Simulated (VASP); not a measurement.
# Mg2Sb: single point with PBE

The system is Mg2Sb.

```
Mg Sb
1.0
     1.72843    0.99791    7.15792
    -1.72843    0.99791    7.15792
     0.00000   -1.99582    7.15792
Mg Sb
2 1
Direct
  0.22306 0.22306 0.22306
  0.77694 0.77694 0.77694
  0.00000 0.00000 0.00000
```

The cell comes from a database or a generator and needn't be the stable form of this composition.

The cell isn't the ideal one: N -> Sb, Sr -> Mg on all its sites, cell and atoms relaxed.

| Quantity | Value |
| --- | --- |
| Program | VASP 6.6.1 |
| Task | single point |
| Functional | PBE |
| Potentials or basis | VASP PAW PBE potentials, release 64 (Mg, Sb) |
| Cutoff | 520 eV |
| k mesh | 15 × 15 × 15 |
| Occupations | gaussian, width 0.1 eV |
| Spin | no spin polarisation |
| Dipole correction | no |
| Further INCAR settings | ALGO = Fast; EDIFF = 1e-07; NBANDS = 12 |

```
Pressure               : -0.1 GPa
Largest force          : 0.007 eV/Å
Band gap on the k mesh : none (metal or under the smearing width)
```

Forces in eV/Å, atoms in the order of the input:
```
Mg   0.000  0.000 -0.007
Mg   0.000  0.000  0.007
Sb   0.000  0.000  0.000
```

Levels at points of the mesh, in eV from the Fermi level:
```
           k point  band 1  band 2  band 3  band 4  band 5  band 6  band 7  band 8  band 9
(0.00, 0.00, 0.00)  -11.45   -5.52   -5.21    2.61    3.39    3.60    3.60    8.11    8.31
```

It took 14 min on 1 thread of Intel(R) Xeon(R) Platinum 8488C (Sapphire Rapids), on a shared host, peak memory 0.67 GiB.

Spin-orbit coupling is left out, which matters for the levels of Sb.
